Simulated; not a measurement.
## HfTeSe: what symmetry allows forces and stress to be

```xyz
3
Lattice="3.8840 0.0000 0.0000 -1.9420 3.3637 0.0000 0.0000 0.0000 6.7696" Properties=species:S:1:pos:R:3 pbc="T T T"
Hf    0.0000    0.0000    6.6461
Te    1.9420    1.1212    1.9222
Se    0.0000    2.2424    5.1958
```

All numbers below come from DFT PBE, scalar-relativistic, plane waves, PAW.

Plane waves to 420 eV, a k mesh through Γ of 12×12×6 on the computed 3-atom cell and Gaussian smearing (0.10 eV); no spin polarisation.

This distorted cell has space group P3m1, with 6 operations.

**Question.** Without a calculation: in which directions can each atom feel a force?

**Answer.** A force must be left unchanged by every operation that keeps its atom in place, so it lies in the space that those operations leave fixed. Atoms that the group maps onto each other feel forces of one size.
```csv
atom,site symmetry,operations at the site,equivalent to atom,allowed force (Cartesian)
Hf1,3m.,6,1,"along (0.00, 0.00, 1.00)"
Te2,3m.,6,2,"along (0.00, 0.00, 1.00)"
Se3,3m.,6,3,"along (0.00, 0.00, 1.00)"
```

That leaves 3 independent force components of 9, tied by 1 condition that the forces sum to zero, so 2 remain. A relaxation in this cell that keeps the symmetry moves the atoms in these directions alone.

**Question.** And the stress tensor?

**Answer.** It must be invariant under the point group, which leaves 2 independent components: yz, xz, xy vanish; xx = yy.

**Question.** Do the computed values obey this?

**Answer.** Yes. Forces (eV/Å):
```
Hf1  0.000  0.000  1.382
Te2  0.000  0.000 -1.439
Se3  0.000  0.000  0.057
```

Stress (GPa, compression positive, xx yy zz yz xz xy): -2.19 -2.19 -4.47 0.00 0.00 0.00. The program imposes the same operations on density, forces and stress, so this confirms the analysis and is no independent test of the calculation.

Spin–orbit coupling is left out, which can shift energies with elements as heavy as these. The cell holds layers, and where no dispersion correction was added their binding is poorly described.

Cost: the PBE single point behind this (3 atoms in its input) needed 24 s of wall time on one thread (processor not recorded). Launch command: `dft run input.yaml --threads 1 --pin off --max-ram 1331MiB --backend cpu --events-out ev --progress --plain --runs-dir out`. The program was a development build.
